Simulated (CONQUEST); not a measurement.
TiAu under changes of volume

One of the cells (16.869 Å³/atom); the others are scaled copies at fixed shape and fractional positions:

```
Au Ti
1.0
     2.95519    0.00000    0.00000
     0.00000    4.61507    0.00000
     0.00000    0.00000    4.94751
Au Ti
2 2
Direct
  0.50000 0.75000 0.32411
  0.50000 0.25000 0.67589
  0.00000 0.75000 0.82019
  0.00000 0.25000 0.17981
```

The cell is a database's computed one.

| Quantity | Value |
| --- | --- |
| Program | CONQUEST 1.3 |
| Functional | PBE |
| Potentials or basis | PseudoDojo NC PBE, DZP, grid of 32 × 60 × 60 points |
| k mesh | 9 × 6 × 6 |
| Occupations | fermi-dirac, width 0.05 eV |
| Spin | no spin polarisation |

```tsv
volume (Å³/atom)	energy over the lowest point (meV/atom)	pressure (GPa)	largest force (eV/Å)
15.857	41.78	12.5	0.225
16.194	20.10	8.4	0.246
16.532	6.52	4.8	0.265
16.869	0.04	1.6	0.294
17.206	0.00	-1.3	0.314
17.544	5.51	-3.7	0.324
17.881	?	?	?
```

What does the run at 17.881 Å³/atom give?

Energy over the lowest point 16.02 meV/atom; pressure -6.0 GPa; largest force 0.331 eV/Å.

Worked out: A Birch-Murnaghan fit of order 3 (a polynomial in V^(-2/3)) to the other rows has its minimum at 17.04 Å³/atom with B0 = V·E''(V) = 143 GPa and B' = 5.2 at fixed shape and positions, which overstates the stiffness. It gives 16.00 meV/atom at 17.881 Å³/atom, against the run's 16.02, and -dE/dV = -6.1 GPa, against -6.0.

Energies are extrapolated to zero smearing.

Caveats: the basis of atomic orbitals isn't converged, which shifts pressures, moduli and gaps.

Run times: 7 timed runs behind this (PBE equation of state) took 2.3 to 2.6 min of wall time each (median 2.5 min), on one thread of Intel Xeon 6975P-C (Granite Rapids). Launch command: `OMP_NUM_THREADS=1 Conquest`. The hosts were shared, so the times are rough.
